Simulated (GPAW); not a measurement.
Crystal: K2S.

```xyz
3
Lattice="0.0000 3.7069 3.7069 3.7069 0.0000 3.7069 3.7069 3.7069 0.0000" Properties=species:S:1:pos:R:3 pbc="T T T"
K     1.8535    1.8535    1.8535
K     5.5604    5.5604    5.5604
S     0.0000    0.0000    0.0000
```

The cell is a database's computed one.

Base run:

```yaml
Program: GPAW 26.7.0
Functional: LDA
Potentials_or_basis: the program's PAW data sets (release 1.2.1) made for this functional
Cutoff: 600 eV
Basis: pw
k_mesh: 6 × 6 × 6
Occupations: fermi-dirac, width 0.05 eV
Spin: no spin polarisation
```

Its results: band gap on the k mesh 2.10 eV, indirect (least direct gap 2.30 eV); pressure -1.8 GPa.

**Question.** The run is repeated on the same cell with these changes: functional from LDA to PBEsol; potentials or basis from the program's PAW data sets (release 1.2.1) made for this functional to PAW data sets generated in the run's folder for this functional. What comes out?

**Answer.** Band gap on the k mesh 2.27 eV, indirect (least direct gap 2.47 eV); pressure -0.6 GPa.

Wall-clock times with 3 atoms in the input: LDA band structure, 2.9 min; PBEsol band structure, 2.9 min. They ran on one thread of Arm Neoverse V2. Each time covers all that its run computed. The hosts were shared, so the times are rough.
